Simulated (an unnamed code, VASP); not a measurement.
**Cross-check of Zn27HS27 (start site: H_i (bond centre, by S)) between VASP and the unnamed code**

Wanted: the spread between two codes on one cell, functional and k mesh. The cell is taken from a series of runs on this material, whose earlier steps may have relaxed, scaled, displaced or heated it; both programs get it as it stands.

Main program and level: unnamed code; plane waves, with VASP 6.6.1 beside it; r2SCAN.

### 1. Starting point

The cell holds 55 atoms: 27 Zn, 27 S and 1 H. Its edges and angles: a = 11.435 Å, b = 11.435 Å, c = 11.435 Å, α = 60.0°, β = 60.0°, γ = 60.0°. It derives from ZnS (ZnS (F-43m)). Nearest the centre at fractional (0.292, 0.625, 0.625): H55 at 0.15 Å, Zn18 at 1.49 Å, S32 at 1.78 Å, S33 at 3.01 Å, S41 at 3.02 Å, S35 at 3.02 Å, Zn9 at 3.06 Å, Zn15 at 3.06 Å.

Coordinates:

```
Zn S H
1.0
     0.00000    8.08548    8.08548
     8.08548    0.00000    8.08548
     8.08548    8.08548    0.00000
Zn S H
27 27 1
Cartesian
  0.0102 0.0164 0.0209
  10.7822 2.7057 8.0924
  5.4006 5.4106 0.0109
  10.7819 8.0877 2.7103
  5.3865 2.6922 2.6972
  8.0763 13.4676 10.7742
  13.4851 8.0897 5.4145
  8.0756 10.7682 13.4715
  10.8028 13.3902 13.3956
  0.0213 2.7138 2.7177
  10.7852 5.4104 10.7955
  5.4034 8.1155 2.7138
  10.7844 10.7912 5.4144
  5.3774 5.3814 5.3861
  7.9998 8.1089 5.3105
  13.4852 10.7908 8.1191
  7.9974 5.3027 8.1118
  10.9668 8.2719 8.2802
  0.0153 5.4065 5.4108
  2.7108 8.1021 5.4060
  5.4085 10.7997 5.4178
  2.7104 5.4018 8.1063
  5.4000 8.0879 8.0924
  8.1046 10.7920 8.0961
  5.4080 5.4122 10.8033
  8.1045 8.0903 10.7953
  10.8096 10.7936 10.7983
  4.0343 4.0390 4.0434
  6.6927 6.7230 4.0037
  9.4447 9.4421 4.0697
  6.6899 3.9953 6.7272
  9.0751 6.3805 6.3862
  12.1804 9.4862 6.7464
  9.4451 4.0664 9.4461
  12.1846 6.7428 9.4947
  14.8466 9.4582 9.4626
  4.0579 6.7466 6.7511
  6.7601 9.4427 6.7561
  9.4510 12.1475 6.7611
  6.7599 6.7502 9.4458
  9.4366 9.4895 9.4938
  12.1522 12.1521 9.4623
  9.4513 6.7571 12.1516
  12.1530 9.4586 12.1577
  14.8444 12.1502 12.1542
  4.0434 9.4345 9.4392
  6.7336 12.1249 9.4315
  9.4408 14.8318 9.4538
  6.7333 9.4248 12.1289
  9.4174 12.0829 12.0885
  12.1361 14.8355 12.1553
  9.4411 9.4492 14.8367
  12.1371 12.1515 14.8416
  14.8416 14.8421 14.8469
  10.0182 7.3211 7.3373
```

### 2. The unnamed code: single point, r2SCAN

The unnamed code runs on its PAW soft_1 files.

With cell and atoms fixed, the geometry can't cause a difference; cores, projectors, grids and the points listed under the comparison can.

Contents of input.yaml:

```yaml
crystal:
  checkpoint: "../q0_M1.relax.run"
  host: checkpoint
basis:
  ecutwfc: 500
  xc_grid: 2
hamiltonian:
  xc: r2scan
  pseudopotentials: { kind: paw, paw: { folder: soft_1 } }
kpoints:
  mp_grid: { grid: [2, 2, 2], shift: [0.5, 0.5, 0.5] }
magnetization:
  spin_polarized: true
  initial_magnetization: 1
  spin_locking: { lock_magnetization: hard }
scf:
  occupations: { method: fixed }
  max_iter: 100
output:
  forces: true
  charged_corrections:
    epsilon: 6.09
    static_epsilon: 9.21
    defect_position: [0.291667, 0.625, 0.625]
  eigenvalues: true
  eigenstates: { localisation: true }
  efg: {}
checkpoint:
  read: "../q0_M1.relax.run"
  write: "../q0_M1.semi.run"
  compress: false
  write_wavefunctions: false
  write_every: 100000
```

Run with:

```
$ dft run input.yaml --threads 32 --pin off --max-ram 84787MiB --backend cuda --events-out ev --progress --plain --runs-dir out --max-vram 78GiB
```

Numbers of over 12 decimals in the logs are rounded to 6 here.

The log of the run:

```text
Warning: This run holds its total moment fixed (magnetization.spin_locking.lock_magnetization: hard) and mixes its density by anderson or broyden (scf.mixing.algorithm, typed or taken by auto). Slabs with a fixed moment have converged under broyden above another state at the same moment, at the default mixing steps and at smaller ones, and under scf.lower_state_search: standard, light or off a state that such a mixer
crystal.checkpoint: the structure is that of <dir>, a `relax` run, at its step 8: its result, under r2scan at a charge of 0 e; 55 atoms read, 0 with a starting moment; crystal.structure_sha256 for this input is
Engine: dft, aarch64-unknown-linux-gnu
Pseudopotentials: kind: paw
Pseudopotential: Zn, paw, valence charge 12, recommended cutoff 500 eV (meta_gga), soft_1/Zn.paw
Pseudopotential: S, paw, valence charge 6, recommended cutoff 500 eV (meta_gga), soft_1/S.paw
Pseudopotential: H, paw, valence charge 1, recommended cutoff 500 eV (meta_gga), soft_1/H.paw
Functional definition: r2SCAN
  parameter k0 = 0.174
  parameter k1 = 0.065
  parameter a1 = 4.9479
  exchange = r2scan_x(k0 = k0, k1 = k1, a1 = a1)
  correlation = r2scan_c
device memory: the entry about to start is reckoned to put 24.5 GiB on a device that reports 161.4 GiB free (of which the cap on the GPU budget leaves the run 78.0 GiB)
GPU FFT provider: cuFFT
GPU libraries: cuBLAS 13.8.1, cuFFT 12.4.0, cuSOLVER 12.3.2
GPU matrix products: emulated (plane waves: as basis.precision tells), large ones in fixed point in workspaces of 1.00 GiB
Crystal: 55 atoms, lattice volume = 1057.178 Å³
Basis set: ecut = 500 eV, 26813 PW (Γ), exchange–correlation on 180×180×180 points (8 copies of the dense FFT grid, shifted against one another)
Bands: 299, of which v1, the nominal top of the filled ones, is band 244 counted from 1 (243 counted from 0)
Symmetry: 1 space group operations
Space group: P1 (ITA 1), of the structure as read, at distance tolerance 1.0e-4 Å
Magnetic group: BNS 1.1 (UNI 1), of the structure as read, at distance tolerance 1.0e-4 Å
k-points: 4 of 8 (time reversal used)
Non-local potential: Zn, projectors of the file, l = 0: 2, l = 1: 2, l = 2: 3, l = 3: 1
Non-local potential: S, projectors of the file, l = 0: 2, l = 1: 2, l = 2: 1
Non-local potential: H, projectors of the file, l = 0: 2, l = 1: 1
PAW form: soft (Blöchl's): semilocal exchange-correlation on the pseudo side does not see the compensation charge
PAW frozen core: Zn, regenerated for the run's functional (the file was generated under x = pbe(κ = 0.804, μ = 0.219515), c = pbe(β = 0.066725))
PAW frozen core: S, regenerated for the run's functional (the file was generated under x = pbe(κ = 0.804, μ = 0.219515), c = pbe(β = 0.066725))
PAW one-centre angular grid: Zn, 590 points (default); XC on 160 Gauss nodes
PAW one-centre angular grid: S, 302 points (default); XC on 160 Gauss nodes
PAW one-centre angular grid: H, 302 points (default); XC on 160 Gauss nodes
Initial density: read from a saved state, or passed on in memory by an earlier SCF of this step, an earlier step, the calling program or the single point that the run made first
Stability of the state it starts from, as read at its close in the collinear treatment: not read, because the mixer in use, unlike msr1, does not test its closes by its own steps (another_mixer); its run was given moments
Starting moments: Σ|m| = 1 μB on 55 of 55 sites; this step starts from the density that it was given
Initial wavefunctions: pseudopotential atomic-orbital guess — the wavefunctions supplied were not used: k-point sampling differs
GPU buffer pool allocated for 729000 grid points (all kernels)
GPU transforms: local potential and band sums: pruned to the plane-wave sphere, on 90×90×90
Functional: x = r2scan, c = r2scan; τ floored in thin density (d = 2e-4 eV/Å³)
iter 1 solved again at ethr=1.21e-5 eV; its pass at ethr=3.10e-3 eV (dr2=5.88e-2 eV) is discarded
SCF iter   1: F=—  HF=-114316.521287 eV  |Δ(HF+E_count)|=         —  Δρ=1.06e-3 (↑1.04e-3 ↓1.06e-3)  dr2=5.96e-2  dr2_τ=6.57e-4  dr2_m=7.38e-5  M=1.000 μB ∫|m|=1.123 μB  Hψ=15874
preconditioner: auto → Resta (q_TF=auto, 2.398 Å⁻¹)  ε∞=5.9  [insulator: Δε(μ)=1.197 eV  Ē_g=11.409 eV  n_scr=258 (ndim 8)  ℏωp=25.2 eV  f_vac=0.029  ε∞_Penn≈5.9]
spin=Collinear: Resta preconditioning applied to the charge; magnetization (m = ρ↑ − ρ↓) channel mixes plain (no charge-response kernel on spin).
SCF iter   2: F=—  HF=-114316.514231 eV  |Δ(HF+E_count)|=   7.06e-3  Δρ=7.55e-4 (↑7.51e-4 ↓7.55e-4)  dr2=2.99e-2  dr2_τ=4.36e-5  dr2_m=1.33e-6  M=1.000 μB ∫|m|=1.124 μB  Hψ=2005  κ⁻¹=1.0e0(r=1)
SCF iter   3: F=—  HF=-114316.509900 eV  |Δ(HF+E_count)|=   4.33e-3  Δρ=2.21e-4 (↑2.21e-4 ↓2.18e-4)  dr2=1.85e-3  dr2_τ=1.99e-5  dr2_m=3.81e-6  M=1.000 μB ∫|m|=1.124 μB  Hψ=3938  κ⁻¹=2.3e-2(r=2)
SCF iter   4: F=—  HF=-114316.510741 eV  |Δ(HF+E_count)|=   8.40e-4  Δρ=1.41e-4 (↑1.41e-4 ↓1.41e-4)  dr2=8.16e-4  dr2_τ=5.87e-6  dr2_m=3.11e-7  M=1.000 μB ∫|m|=1.124 μB  Hψ=1994  κ⁻¹=3.9e-3(r=3)
SCF iter   5: F=—  HF=-114316.509381 eV  |Δ(HF+E_count)|=   1.36e-3  Δρ=3.78e-5 (↑3.58e-5 ↓3.78e-5)  dr2=5.09e-5  dr2_τ=3.68e-7  dr2_m=1.79e-6  M=1.000 μB ∫|m|=1.124 μB  Hψ=3490  κ⁻¹=5.0e-4(r=4)
SCF iter   6: F=—  HF=-114316.510325 eV  |Δ(HF+E_count)|=   9.44e-4  Δρ=2.59e-5 (↑2.59e-5 ↓2.53e-5)  dr2=1.98e-5  dr2_τ=4.14e-7  dr2_m=1.25e-7  M=1.000 μB ∫|m|=1.124 μB  Hψ=3927  κ⁻¹=2.3e-4(r=5)
SCF iter   7: F=—  HF=-114316.510331 eV  |Δ(HF+E_count)|=   5.51e-6  Δρ=1.44e-5 (↑1.40e-5 ↓1.44e-5)  dr2=5.07e-6  dr2_τ=1.28e-7  dr2_m=1.03e-7  M=1.000 μB ∫|m|=1.124 μB  Hψ=3784  κ⁻¹=9.9e-5(r=6)
SCF iter   8: F=—  HF=-114316.510333 eV  |Δ(HF+E_count)|=   2.32e-6  Δρ=5.51e-6 (↑5.23e-6 ↓5.51e-6)  dr2=6.72e-7  dr2_τ=6.18e-9  dr2_m=1.95e-8  M=1.000 μB ∫|m|=1.124 μB  Hψ=3934  κ⁻¹=1.1e-5(r=7)
SCF iter   9: F=—  HF=-114316.510333 eV  |Δ(HF+E_count)|=   2.72e-8  Δρ=3.68e-6 (↑3.68e-6 ↓3.65e-6)  dr2=3.38e-7  dr2_τ=2.30e-9  dr2_m=4.54e-9  M=1.000 μB ∫|m|=1.124 μB  Hψ=3910  κ⁻¹=2.4e-6(r=8)
SCF iter  10: F=—  HF=-114316.510333 eV  |Δ(HF+E_count)|=   1.55e-8  Δρ=8.60e-7 (↑8.57e-7 ↓8.60e-7)  dr2=1.85e-8  dr2_τ=1.76e-10  dr2_m=1.04e-9  M=1.000 μB ∫|m|=1.124 μB  Hψ=18285  κ⁻¹=4.3e-7(r=8)
SCF iter  11: F=-114316.510333 eV  HF=-114316.510333 eV  |Δ(HF+E_count)|=   1.22e-8  Δρ=6.98e-7 (↑6.74e-7 ↓6.98e-7)  dr2=8.86e-9  dr2_τ=5.84e-11  dr2_m=1.47e-10  M=1.000 μB ∫|m|=1.124 μB  Hψ=6108
SCF 1 converged in 11 iterations: F = -114316.510333 eV  dr2 = 8.86e-9
  greatest PAW one-centre occupation: 0.983 electrons in one spin orbital (limit 2), on the Zn atom at site 34 (counted from 0), in its partial waves of l = 2
this state was not tested for a lower state beside it, because the mixer in use, unlike msr1, does not test its closes by its own steps (another_mixer; see scf.mixing.algorithm and scf.lower_state_search)
SCF converged after 11 iterations
Magnetization: 1.0000 μB (244.0000 up, 243.0000 down)
Absolute magnetization: 1.1364 μB (∫|ρ↑−ρ↓|, with the PAW one-centre terms)
Spin contamination: 0.0049 ħ² per cell (⟨S²⟩ above its minimum at these occupations)
Per-site moments (μB) at R_I (Å): [(2.1351948267156732e-5, 0.959712), (7.962886741074034e-5, 0.959322), (4.437593337502669e-6, 0.958428), (0.00842698, 0.946460), (2.8569483281777174e-5, 0.960689), (-0.000375461, 0.958990), (4.814920412123857e-6, 0.958473), (0.00822075, 0.946594), (5.006731241460367e-6, 0.95967
Free energy (F): -114316.510333 eV
Harris-Foulkes:  -114316.510333 eV  (|F-HF|=9.75e-9)
Internal energy: -114316.510333 eV  (E = F + TS)
E sigma→0 (E₀):  -114316.510333 eV
Fermi energy:    7.560289 (↑ 7.560289, ↓ 5.537897) eV
--- Per-component energies (eV) ---
  E_band       = -39.993845
  E_kinetic    = 6821.030372
  E_local      = -61365.634169  (includes V_loc(G=0)·N_el)
  E_nonlocal   = 23239.130147
  E_hartree    = 23470.646088
  E_xc         = -4167.684556
  E_vxc        = -3808.936354  (∫ρ·V_xc dr)
  E_paw        = -68399.790796  (= ΣΔE_a)
  E_vpaw       = -12052.019857  (= ΣTr[D̂ρ^β])
  E_aug_tail   = 0.001812  (compensation charges beyond the density's cutoff)
  E_vtau       = 185.129484  (kinetic-family band-sum trace: ∫τ·v_τ [+ j·A + Jᵃ·Aᵃ] dr)
  E_ewald      = -33906.314873
  E_core_change = -7.894357  (= ΣΔE_core)
  E_smearing   = -0.000000  (= −TS)
  E_closure    = -0.000000  (closes the sum)
  Σ components = -114316.510333   (vs F -114316.510333, Δ=0.00e0)
--- Forces (eV/Å), atoms counted from 1 ---
  atom   1  Zn     0.03056729     0.02450948     0.02438736
  atom   2  S     -0.02540142    -0.02465132    -0.02090078
  atom   3  Zn     0.02704040     0.02987832     0.02616350
  atom   4  S     -0.02993484    -0.01880759    -0.03175207
  atom   5  Zn     0.02076911     0.02468716     0.02257622
  atom   6  S     -0.03853633    -0.03607181    -0.03624158
  [... 49 more lines of this table ...]
  max |Σ_I F_I| component: 1.21e-3 eV/Å
--- PAW observables at the nuclei: V_zz in 10²¹ V/m², potentials from the cell's mean, atoms counted from 1 ---
  atom   1  Zn V_zz =    -0.150632   η = 0.4754   by run symmetry: allowed
            electrostatic potential = -3942.382187 V   contact ρ = 169878.146960 e/Å³   contact ρ_s (e/Å³): all electrons +0.001132, valence +0.001131
  atom   2  S  V_zz =    +0.198567   η = 0.1271   by run symmetry: allowed
            electrostatic potential = -1632.723991 V   contact ρ = 19865.635107 e/Å³   contact ρ_s (e/Å³): all electrons +0.006086, valence +0.006036
  atom   3  Zn V_zz =    -0.315317   η = 0.3865   by run symmetry: allowed
            electrostatic potential = -3942.375538 V   contact ρ = 169878.110781 e/Å³   contact ρ_s (e/Å³): all electrons -0.000249, valence -0.000274
  [... 104 more lines of this table ...]
--- Band table (eV; the first three rows and the last of 8) ---
  k-point 0 ↑: bands = ["-8.1429", "-7.7697", "-7.6136", "-7.5292", "-7.5291", "-7.4544", "-7.3978", "-7.3977", "-7.3726", "-7.3725", "-7.3612", "-7.2704", "-7.1397", "-7.0947", "-7.0946", "-7.0640", 
  k-point 1 ↑: bands = ["-8.0090", "-7.8759", "-7.7444", "-7.6486", "-7.6170", "-7.4613", "-7.3532", "-7.3278", "-7.2833", "-7.2422", "-7.2116", "-7.1969", "-7.1911", "-7.1781", "-7.1076", "-7.0758", 
  k-point 2 ↑: bands = ["-8.0090", "-7.8760", "-7.7445", "-7.6486", "-7.6170", "-7.4614", "-7.3534", "-7.3277", "-7.2833", "-7.2420", "-7.2115", "-7.1970", "-7.1912", "-7.1781", "-7.1075", "-7.0760", 
  k-point 3 ↓: bands = ["-7.9689", "-7.8410", "-7.7074", "-7.6100", "-7.5984", "-7.4172", "-7.3205", "-7.3084", "-7.2611", "-7.2025", "-7.1889", "-7.1878", "-7.1749", "-7.1669", "-7.0901", "-7.0536",
```

The job ended after 9.5 s (1 × NVIDIA GB200 (shared by up to 2 runs) with 32 threads of Arm Neoverse V2, shared host; peak memory 2.4 GiB).

[end of part 1 of 2]

[Lines on the potential files, build, host, timing and source positions are cut from VASP's logs without a mark.]

[Logs are printed without paths, hosts, clocks, repeated set-up lines and the standing remarks that a program may print on its own settings, such as how far it seeks lower states.]

[Hosts, paths, dates, database ids (printed as entryN), source tags and the programs' standing remarks are cut or masked in the printed files.]

[VASP runs that did not converge can be left out without a line of their own.]
